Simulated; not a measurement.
# YbCd2Sb2 (P-3m1): equation of state

Aim: energy against volume of YbCd2Sb2 in PBE, for its equilibrium volume and stiffness.

Everything below comes from runs of the program. Logs are shortened: lines on timing, memory, paths and dates and some standing lists are left out, and cuts for length are marked.

## Step 1: The structure

It takes space group P-3m1 (No. 164, trigonal). Conventional cell: a = 4.718 Å, b = 4.718 Å, c = 7.604 Å, α = 90.00°, β = 90.00°, γ = 120.00°. Around Yb (site symmetry -3m) lie 6 Sb at 3.25 Å. Sb (site symmetry 3m) is surrounded by 4 Cd at 2.91 to 3.03 Å and 3 Yb at 3.25 Å. Cd (site symmetry 3m) has 4 Sb at 2.91 to 3.03 Å as nearest neighbours.

The cell comes from a database or a generator and needn't be the stable form of this composition.

## Step 2: Single point, PBE, collinear spin, ferromagnetic start, 27.55 Å³/atom (volume scaled by 0.94)

File input.yaml:

```yaml
crystal:
  lattice:
    - [4.6213602477, 0.0, 0.0]
    - [-2.3106801238, 4.0022153746, 0.0]
    - [0.0, 0.0, 7.4488844435]
  atoms:
    - { symbol: Yb, position: [0.0, 0.0, 0.0], spin: 1.0 }
    - { symbol: Sb, position: [0.6666666667, 0.3333333333, 0.233554] }
    - { symbol: Sb, position: [0.3333333333, 0.6666666667, 0.766446] }
    - { symbol: Cd, position: [0.6666666667, 0.3333333333, 0.63193] }
    - { symbol: Cd, position: [0.3333333333, 0.6666666667, 0.36807] }
hamiltonian:
  xc: pbe
  pseudopotentials: { kind: paw }
magnetization:
  spin_polarized: true
kpoints:
  mp_grid: { grid: [7, 7, 4] }
scf:
  occupations: { method: fermi_dirac, width: 0.05 }
output:
  forces: true
  stress: true
  eigenvalues: true
```

Potentials or basis: built-in PAW.

Command:

```sh
$ dft run input.yaml --threads 2 --pin off --max-ram 5120MiB --backend cpu --events-out ev --progress --plain --runs-dir out
```

The log of the run:

```text
Warning: where an SCF of this run starts from atoms to list the orders of its open shells, Yb (site 0, from 0) starts with 0.44 μB on its 4f shell and 0.44 μB on its 5d shell, in the place of the 1.00 μB that the deck gives it: its open shells can hold no more by Hund's first rule. To start from spheres of the given moment, type scf.initial_density.shell_occupations: []
Warning: RAYON_NUM_THREADS=2 ignored (pool sized by the plan → 2); use --threads N
Engine: dft, aarch64-unknown-linux-gnu
Pseudopotentials: kind: paw
Pseudopotential: Yb, paw, valence charge 24, recommended cutoff 420 eV (normal), Yb.paw
Pseudopotential: Sb, paw, valence charge 15, recommended cutoff 420 eV (normal), Sb.paw
Pseudopotential: Cd, paw, valence charge 20, recommended cutoff 420 eV (normal), Cd.paw
Functional definition: PBE
  parameter kappa = 0.804
  parameter beta = 0.06672455060314922
  exchange = pbe_x(kappa = kappa, mu = beta*pi^2/3)
  correlation = pbe_c(beta = beta)
Crystal: 5 atoms, lattice volume = 137.772 Å³
Basis set: ecut = 420 eV, 2719 PW (Γ), exchange–correlation on 64×64×100 points (8 copies of the dense FFT grid, shifted against one another)
Bands: 57, of which v1, the nominal top of the filled ones, is band 47 counted from 1 (46 counted from 0)
Symmetry: 12 space group operations
Space group: P-3m1 (ITA 164), of the structure as read, at distance tolerance 5.2e-5 Å
Magnetic group: BNS 164.85 (UNI 1315), of the structure as read, at distance tolerance 5.2e-5 Å
k-points: 28 of 196
Non-local potential: Yb, projectors of the file, l = 0: 3, l = 1: 2, l = 2: 2, l = 3: 3
Non-local potential: Sb, projectors of the file, l = 0: 2, l = 1: 2, l = 2: 2, l = 3: 2
Non-local potential: Cd, projectors of the file, l = 0: 3, l = 1: 2, l = 2: 2, l = 3: 1
PAW form: soft (Blöchl's): semilocal exchange-correlation on the pseudo side does not see the compensation charge
PAW one-centre angular grid: Yb, 590 points (default); XC on 64 Gauss nodes
PAW one-centre angular grid: Sb, 590 points (default); XC on 64 Gauss nodes
PAW one-centre angular grid: Cd, 590 points (default); XC on 64 Gauss nodes
Initial density: superposition of atomic densities (chi_scale 0.1, normalization cell)
Starting moments: Σ|m| = 1 μB on 1 of 5 sites
Initial wavefunctions: pseudopotential atomic-orbital guess
Functional: x = pbe(κ = 0.804, μ = 0.2195149727645171), c = pbe(β = 0.06672455060314922)
SCF iter   1: F=—  HF=-43275.515383 eV  |F-HF|=—  |Δ(HF+E_count)|=         —  Δρ=1.90e-2 (↑1.87e-2 ↓1.90e-2)  dr2=3.39e0  dr2_m=1.84e-1  M=0.193 μB ∫|m|=0.265 μB  β_m=0.30  ethr=3.10e-3  ⟨swp⟩=6.5  Hψ=13646  notcnv=0  defer=6
Mixer restart at iter 1: flushing history
preconditioner: auto → Kerker (q_TF=auto, 2.560 Å⁻¹)  [metal: Δε(μ)=0.029 eV  Ē_g=7.837 eV  σ=0.050 eV  W_gap=0.14  n_scr=36 (ndim 8)  ℏωp=22.4 eV  f_vac=0.036  D(μ)=3.66/eV (n_scr^D=22)]
spin=Collinear: Kerker preconditioning applied to the charge; magnetization (m = ρ↑ − ρ↓) channel mixes plain (no charge-response kernel on spin).
SCF iter   2: F=—  HF=-43275.257072 eV  |F-HF|=—  |Δ(HF+E_count)|=   2.58e-1  Δρ=1.49e-2 (↑1.37e-2 ↓1.49e-2)  dr2=2.13e0  dr2_m=1.12e-1  M=0.164 μB ∫|m|=0.221 μB  β_m=0.65  ethr=3.10e-3  ⟨swp⟩=1.7  Hψ=3827  notcnv=0  defer=49
SCF iter   3: F=—  HF=-43274.954173 eV  |F-HF|=—  |Δ(HF+E_count)|=   3.03e-1  Δρ=5.10e-3 (↑2.37e-3 ↓5.10e-3)  dr2=1.70e-1  dr2_m=1.01e-2  M=0.020 μB ∫|m|=0.030 μB  β_m=0.76  ethr=2.27e-3  ⟨swp⟩=3.1  Hψ=5542  notcnv=0  defer=143
SCF iter   4: F=—  HF=-43274.965176 eV  |F-HF|=—  |Δ(HF+E_count)|=   1.10e-2  Δρ=2.13e-3 (↑2.13e-3 ↓1.09e-3)  dr2=3.59e-2  dr2_m=7.98e-4  M=-0.005 μB ∫|m|=0.009 μB  β_m=0.88  ethr=1.81e-4  ⟨swp⟩=3.4  Hψ=6370  notcnv=0  defer=131
SCF iter   5: F=—  HF=-43274.962325 eV  |F-HF|=—  |Δ(HF+E_count)|=   2.85e-3  Δρ=8.36e-4 (↑8.36e-4 ↓6.92e-4)  dr2=1.04e-2  dr2_m=3.29e-5  M=0.002 μB ∫|m|=0.003 μB  β_m=0.93  ethr=3.82e-5  ⟨swp⟩=2.0  Hψ=6102  notcnv=0  defer=131
SCF iter   6: F=—  HF=-43274.967183 eV  |F-HF|=—  |Δ(HF+E_count)|=   4.86e-3  Δρ=1.06e-3 (↑1.04e-3 ↓1.06e-3)  dr2=7.76e-3  dr2_m=1.42e-7  M=-0.000 μB ∫|m|=0.000 μB  β_m=0.66  ethr=1.11e-5  ⟨swp⟩=2.1  Hψ=6122  notcnv=0  defer=130  recentre
SCF iter   7: F=—  HF=-43274.959617 eV  |F-HF|=—  |Δ(HF+E_count)|=   7.57e-3  Δρ=7.34e-4 (↑6.24e-4 ↓7.34e-4)  dr2=2.29e-3  dr2_m=4.77e-6  M=-0.001 μB ∫|m|=0.001 μB  β_m=0.74  ethr=8.25e-6  ⟨swp⟩=2.9  Hψ=6286  notcnv=0  defer=130
SCF iter   8: F=—  HF=-43274.961547 eV  |F-HF|=—  |Δ(HF+E_count)|=   1.93e-3  Δρ=2.31e-4 (↑2.31e-4 ↓1.75e-4)  dr2=4.71e-4  dr2_m=3.85e-6  M=0.000 μB ∫|m|=0.001 μB  β_m=0.87  ethr=2.43e-6  ⟨swp⟩=2.1  Hψ=5962  notcnv=0  defer=130
SCF iter   9: F=—  HF=-43274.961781 eV  |F-HF|=—  |Δ(HF+E_count)|=   2.34e-4  Δρ=9.17e-5 (↑8.15e-5 ↓9.17e-5)  dr2=8.23e-5  dr2_m=7.57e-7  M=-0.000 μB ∫|m|=0.000 μB  β_m=0.94  ethr=5.01e-7  ⟨swp⟩=2.0  Hψ=5610  notcnv=0  defer=130
SCF iter  10: F=—  HF=-43274.961818 eV  |F-HF|=—  |Δ(HF+E_count)|=   3.66e-5  Δρ=8.18e-5 (↑8.18e-5 ↓3.27e-5)  dr2=1.08e-5  dr2_m=2.78e-6  M=-0.000 μB ∫|m|=0.000 μB  β_m=0.88  ethr=8.76e-8  ⟨swp⟩=2.0  Hψ=5477  notcnv=0  defer=130
SCF iter  11: F=—  HF=-43274.961826 eV  |F-HF|=—  |Δ(HF+E_count)|=   7.80e-6  Δρ=1.96e-5 (↑1.96e-5 ↓1.64e-5)  dr2=1.68e-6  dr2_m=4.63e-9  M=-0.000 μB ∫|m|=0.000 μB  β_m=0.94  ethr=1.15e-8  ⟨swp⟩=2.0  Hψ=5608  notcnv=0  defer=130
SCF iter  12: F=—  HF=-43274.961830 eV  |F-HF|=—  |Δ(HF+E_count)|=   4.67e-6  Δρ=8.69e-6 (↑8.69e-6 ↓7.27e-6)  dr2=3.37e-7  dr2_m=8.12e-10  M=-0.000 μB ∫|m|=0.000 μB  β_m=0.97  ethr=1.79e-9  ⟨swp⟩=2.8  Hψ=5754  notcnv=0  defer=130
SCF iter  13: F=—  HF=-43274.961831 eV  |F-HF|=—  |Δ(HF+E_count)|=   6.09e-7  Δρ=2.04e-6 (↑1.79e-6 ↓2.04e-6)  dr2=2.95e-8  dr2_m=1.53e-10  M=-0.000 μB ∫|m|=0.000 μB  β_m=0.99  ethr=3.58e-10  ⟨swp⟩=3.0  Hψ=6467  notcnv=0  defer=130
SCF iter  14: F=-43274.961831 eV  HF=-43274.961831 eV  |F-HF|=1.79e-8  |Δ(HF+E_count)|=   3.13e-8  Δρ=1.01e-6 (↑9.55e-7 ↓1.01e-6)  dr2=4.54e-9  dr2_m=4.91e-12  M=0.000 μB ∫|m|=0.000 μB  ethr=3.14e-11  ⟨swp⟩=11.4  Hψ=17583  notcnv=0
SCF 1 converged in 14 iterations: F = -43274.961831 eV  dr2 = 4.54e-9
WARN: the starting moments were not kept: the SCF closed with an absolute magnetisation of 1.2e-6 μB, where they sum to 1 μB in size (1 site). That is at most 0.1 of that sum. Measured as dr2_m measures the in/out step, that magnetisation stands 1.5e-12 eV from none, at or under the dr2_threshold of 1.0e-7 eV: it is no larger than a step whose dr2_m would equal this threshold. The system may hold no moment; this SCF shows only that its start led to no more than that. To try another start: raise the starting moments (crystal.atoms[].spin, magnetization.per_species, magnetization.initial_magnetization, or on a non-collinear deck that types none of these the spinor_matrix: blocks that start its atoms; where the total moment is fixed, keep their sum and leave initial_magnetization as it is; typed ones take the place of any that the run laid by itself, positive ones on a crystal's lanthanoids without a Hubbard term where scf.initial_density.shell_occupations: [] is typed) or, if the notice of its spin-set hold's release reads "site moments contracting" or "site moments show no strong build", lengthen the hold (scf.mixing.spin_hold: { on: { confirm: 4 } }). Each may lead to a state that holds a moment. A second SCF, from the converged charge density, with the starting moments and any scf.initial_density.shell_occupations laid on it anew, would have followed, and was not run: the deck does not ask for one (magnetization.retry_lost_moments is false, the default). To let it run, set magnetization.retry_lost_moments: true and run the deck again, where that key's refused combinations let it; where memory then withholds it, that run's warning says so.
SCF converged after 14 iterations
Magnetization: 0.0000 μB (47.0000 up, 47.0000 down)
Absolute magnetization: 0.0000 μB (∫|ρ↑−ρ↓|, with the PAW one-centre terms)
Spin contamination: 0.0000 ħ² per cell (⟨S²⟩ above its minimum at these occupations)
Per-site moments (μB) at R_I (Å): [(8.616660737483208e-7, 1.3139018336780839), (-3.8466979346521906e-8, 1.1756599126105816), (-3.846697947959081e-8, 1.1756599126105816), (4.859511714703264e-10, 1.1756599126105816), (4.859509213232077e-10, 1.1756599126105816)]
Free energy (F): -43274.961831 eV
Harris-Foulkes:  -43274.961831 eV  (|F-HF|=1.79e-8)
Internal energy: -43274.941886 eV  (E = F + TS)
E sigma→0 (E₀):  -43274.951859 eV
Entropy (-TS):   -0.019945 eV (-3.989 meV/atom)
Fermi energy:    11.909052 eV
--- Per-component energies (eV) ---
  E_band       = -1162.083763
  E_kinetic    = 1781.247459
  E_local      = -16185.157252  (includes V_loc(G=0)·N_el)
  E_nonlocal   = 1345.945762
  E_hartree    = 7348.283231
  E_xc         = -795.613751
  E_vxc        = -841.998642  (∫ρ·V_xc dr)
  E_paw        = -24674.847752  (= ΣΔE_a)
  E_vpaw       = -1958.686784  (= ΣTr[D̂ρ^β])
  E_aug_tail   = 0.000026  (compensation charges beyond the density's cutoff)
  E_ewald      = -12094.799609
  E_smearing   = -0.019945  (= −TS)
  E_closure    = 0.000000  (closes the sum)
  Σ components = -43274.961831   (vs F -43274.961831, Δ=0.00e0)
--- Forces (eV/Å), atoms counted from 1 ---
  atom   1  Yb     0.00000000     0.00000000    -0.00000000
  atom   2  Sb     0.00000000    -0.00000000    -0.21691534
  atom   3  Sb     0.00000000     0.00000000     0.21691534
  atom   4  Cd     0.00000000    -0.00000000    -0.01828216
  atom   5  Cd     0.00000000     0.00000000     0.01828216
  max |Σ_I F_I| component: 3.70e-17 eV/Å
--- Stress (GPa, compression-positive) ---
        3.257279      -0.000000       0.000000
       -0.000000       3.257279       0.000000
        0.000000       0.000000       2.120814
  P = ⅓ Tr σ = 2.8785 GPa (28.785 kbar)
--- Band table (eV; the first three rows and the last of 56) ---
  k-point 0 ↑: bands = ["-91.4639", "-91.4634", "-52.5260", "-52.5260", "-52.5225", "-52.5225", "-52.5175", "-52.5137", "-39.7548", "-17.0508", "-17.0508", "-17.0486", "-17.0486", "-17.0361", "-17.0358", "-17.0255", "-17.0255", "-17.0237", "-17.0237", "-12.2168", "-12.1713", "-12.1713", "0.8521", "1.4298", "2.3529", "2.3529", "2.3683", "2.3683", "2.6233", "2.6233", "2.7230", "2.8614", "2.8614", "3.1936", "6.2990", "10.0420", "10.0420", "10.9109", "11.1902", "11.1902", "11.5759", "11.5862", "11.5862", "11.6060", "11.9212", "12.0530", "12.0530", "12.2526", "12.3189", "13.4501", "13.7023", "13.7023", "14.8510", "14.8510", "15.2927", "15.2927", "16.4864"]
  k-point 1 ↑: bands = ["-91.4639", "-91.4634", "-52.5260", "-52.5260", "-52.5225", "-52.5225", "-52.5175", "-52.5137", "-39.7548", "-17.0510", "-17.0510", "-17.0485", "-17.0485", "-17.0361", "-17.0358", "-17.0255", "-17.0255", "-17.0238", "-17.0238", "-12.2169", "-12.1713", "-12.1713", "0.9533", "1.3948", "2.3502", "2.3502", "2.3695", "2.3695", "2.6259", "2.6259", "2.7190", "2.8597", "2.8597", "2.9303", "6.8823", "10.1403", "10.1762", "10.1762", "11.0487", "11.0487", "11.5314", "11.5864", "11.5864", "11.6060", "11.6279", "11.8773", "11.8773", "11.9330", "13.0976", "13.7933", "13.7933", "14.1809", "14.8248", "14.8248", "15.6810", "15.8274", "15.8274"]
  k-point 2 ↑: bands = ["-91.4639", "-91.4634", "-52.5260", "-52.5260", "-52.5225", "-52.5225", "-52.5175", "-52.5137", "-39.7548", "-17.0511", "-17.0511", "-17.0483", "-17.0483", "-17.0359", "-17.0359", "-17.0254", "-17.0254", "-17.0238", "-17.0238", "-12.2169", "-12.1713", "-12.1713", "1.1128", "1.3089", "2.3476", "2.3476", "2.3707", "2.3707", "2.6284", "2.6284", "2.6727", "2.7383", "2.8580", "2.8580", "7.7295", "9.1206", "10.4181", "10.4181", "10.7735", "10.7735", "11.5361", "11.5861", "11.5861", "11.6060", "11.6123", "11.7663", "11.7663", "11.8996", "13.1056", "13.7686", "13.7686", "15.1210", "15.1210", "15.1337", "15.7143", "16.1693", "16.1693"]
  k-point 27 ↓: bands = ["-91.4637", "-91.4636", "-52.5264", "-52.5252", "-52.5245", "-52.5221", "-52.5153", "-52.5147", "-39.7544", "-17.0503", "-17.0495", "-17.0491", "-17.0483", "-17.0347", "-17.0347", "-17.0247", "-17.0243", "-17.0240", "-17.0234", "-12.2054", "-12.2020", "-12.1915", "1.4502", "1.4599", "2.4078", "2.5029", "2.5139", "2.5731", "2.5922", "2.6378", "2.6713", "2.7955", "3.4345", "3.5791", "6.6433", "6.6890", "8.3605", "8.5484", "9.7482", "10.0512", "11.5621", "11.5633", "11.5703", "11.5784", "11.5973", "11.6120", "11.6168", "12.9028", "13.0281", "14.5479", "14.9661", "15.0337", "15.3677", "15.6285", "16.5987", "16.6985", "17.5565"]
```

Wall time 25 s (2 threads of Arm Neoverse V1, shared host); peak memory 0.66 GiB.

Results:

```yaml
Free_energy: -43274.9618 eV
Pressure: 2.9 GPa
Largest_force: 0.217 eV/Å
Band_gap_on_the_k_mesh: none (metal or under the smearing width)
Net_moment: 0.00 μB per cell
Absolute_moment: 0.00 μB per cell
```

Caveat: spin-orbit coupling is left out, which moves the levels of the heavy elements; without U or exact exchange the f levels are misplaced, which can close gaps and shift moments and volumes; the starting moments weren't kept.

## Step 3: Single point, PBE, collinear spin, ferromagnetic start, 28.14 Å³/atom (volume scaled by 0.96)

input.yaml: that of step 2 with these lines changed.

```diff
@@ -2,5 +2,5 @@
   lattice:
-    - [4.6213602477, 0.0, 0.0]
-    - [-2.3106801238, 4.0022153746, 0.0]
-    - [0.0, 0.0, 7.4488844435]
+    - [4.6539061105, 0.0, 0.0]
+    - [-2.3269530552, 4.0304009185, 0.0]
+    - [0.0, 0.0, 7.5013431046]
   atoms:
```

Potentials or basis: built-in PAW.

Command:

```sh
$ dft run input.yaml --threads 2 --pin off --max-ram 5120MiB --backend cpu --events-out ev --progress --plain --runs-dir out
```

Wall time 28 s (2 threads of Arm Neoverse V1, shared host); peak memory 0.66 GiB.

The run converged. Its results:

```yaml
Free_energy: -43275.0040 eV
Pressure: 1.8 GPa
Largest_force: 0.149 eV/Å
Band_gap_on_the_k_mesh: none (metal or under the smearing width)
Net_moment: 0.00 μB per cell
Absolute_moment: 0.00 μB per cell
```

Caveat: spin-orbit coupling is left out, which moves the levels of the heavy elements; without U or exact exchange the f levels are misplaced, which can close gaps and shift moments and volumes; the starting moments weren't kept.

## Step 4: Single point, PBE, collinear spin, ferromagnetic start, 28.73 Å³/atom (volume scaled by 0.98)

input.yaml: that of step 3 with these lines changed.

```diff
@@ -2,5 +2,5 @@
   lattice:
-    - [4.6539061105, 0.0, 0.0]
-    - [-2.3269530552, 4.0304009185, 0.0]
-    - [0.0, 0.0, 7.5013431046]
+    - [4.686003029, 0.0, 0.0]
+    - [-2.3430015144, 4.0581976653, 0.0]
+    - [0.0, 0.0, 7.5530781401]
   atoms:
```

Command:

```sh
$ dft run input.yaml --threads 2 --pin off --max-ram 5120MiB --backend cpu --events-out ev --progress --plain --runs-dir out
```

Wall time 27 s (2 threads of Arm Neoverse V1, shared host); peak memory 0.67 GiB.

It converged, with:

| Item | Value |
| --- | --- |
| Free energy | -43275.0268 eV |
| Pressure | 0.7 GPa |
| Largest force | 0.088 eV/Å |
| Band gap on the k mesh | none (metal or under the smearing width) |
| Net moment | 0.00 μB per cell |
| Absolute moment | 0.00 μB per cell |

Caveat: spin-orbit coupling is left out, which moves the levels of the heavy elements; without U or exact exchange the f levels are misplaced, which can close gaps and shift moments and volumes; the starting moments weren't kept.

## Step 5: Single point, PBE, collinear spin, ferromagnetic start, 29.31 Å³/atom

input.yaml: that of step 4 with these lines changed.

```diff
@@ -2,5 +2,5 @@
   lattice:
-    - [4.686003029, 0.0, 0.0]
-    - [-2.3430015144, 4.0581976653, 0.0]
-    - [0.0, 0.0, 7.5530781401]
+    - [4.7176661721, 0.0, 0.0]
+    - [-2.358833086, 4.0856187516, 0.0]
+    - [0.0, 0.0, 7.604114]
   atoms:
```

Command:

```sh
$ dft run input.yaml --threads 2 --pin off --max-ram 5120MiB --backend cpu --events-out ev --progress --plain --runs-dir out
```

Wall time 28 s (2 threads of Arm Neoverse V1, shared host); peak memory 0.68 GiB.

It converged, with:

* Free energy: -43275.0321 eV
* Pressure: -0.2 GPa
* Largest force: 0.034 eV/Å
* Band gap on the k mesh: none (metal or under the smearing width)
* Net moment: 0.00 μB per cell
* Absolute moment: 0.00 μB per cell

Caveat: spin-orbit coupling is left out, which moves the levels of the heavy elements; without U or exact exchange the f levels are misplaced, which can close gaps and shift moments and volumes; the starting moments weren't kept.

## Step 6: Single point, PBE, collinear spin, ferromagnetic start, 29.90 Å³/atom (volume scaled by 1.02)

input.yaml: that of step 5 with these lines changed.

```diff
@@ -2,5 +2,5 @@
   lattice:
-    - [4.7176661721, 0.0, 0.0]
-    - [-2.358833086, 4.0856187516, 0.0]
-    - [0.0, 0.0, 7.604114]
+    - [4.748909905, 0.0, 0.0]
+    - [-2.3744549524, 4.112676618, 0.0]
+    - [0.0, 0.0, 7.6544738385]
   atoms:
```

Potentials or basis: built-in PAW.

Command:

```sh
$ dft run input.yaml --threads 2 --pin off --max-ram 5120MiB --backend cpu --events-out ev --progress --plain --runs-dir out
```

It took 27 s on 2 threads of Arm Neoverse V1, shared host; peak memory 0.68 GiB.

Results (log left out):

```yaml
Free_energy: -43275.0219 eV
Pressure: -1.0 GPa
Largest_force: 0.014 eV/Å
Band_gap_on_the_k_mesh: none (metal or under the smearing width)
Net_moment: 0.00 μB per cell
Absolute_moment: 0.00 μB per cell
```

Caveat: spin-orbit coupling is left out, which moves the levels of the heavy elements; without U or exact exchange the f levels are misplaced, which can close gaps and shift moments and volumes; the starting moments weren't kept.

## Step 7: Single point, PBE, collinear spin, ferromagnetic start, 30.49 Å³/atom (volume scaled by 1.04)

input.yaml: that of step 6 with these lines changed.

```diff
@@ -2,5 +2,5 @@
   lattice:
-    - [4.748909905, 0.0, 0.0]
-    - [-2.3744549524, 4.112676618, 0.0]
-    - [0.0, 0.0, 7.6544738385]
+    - [4.7797478463, 0.0, 0.0]
+    - [-2.3898739231, 4.1393830586, 0.0]
+    - [0.0, 0.0, 7.7041796068]
   atoms:
```

Command:

```sh
$ dft run input.yaml --threads 2 --pin off --max-ram 5120MiB --backend cpu --events-out ev --progress --plain --runs-dir out
```

It took 29 s on 2 threads of Arm Neoverse V1, shared host; peak memory 0.69 GiB.

The run converged. Its results:

| Property | Result |
| --- | --- |
| Free energy | -43274.9976 eV |
| Pressure | -1.7 GPa |
| Largest force | 0.058 eV/Å |
| Band gap on the k mesh | none (metal or under the smearing width) |
| Net moment | 0.00 μB per cell |
| Absolute moment | 0.00 μB per cell |

Caveat: spin-orbit coupling is left out, which moves the levels of the heavy elements; without U or exact exchange the f levels are misplaced, which can close gaps and shift moments and volumes; the starting moments weren't kept.

(Continued in part 2 of 2.)
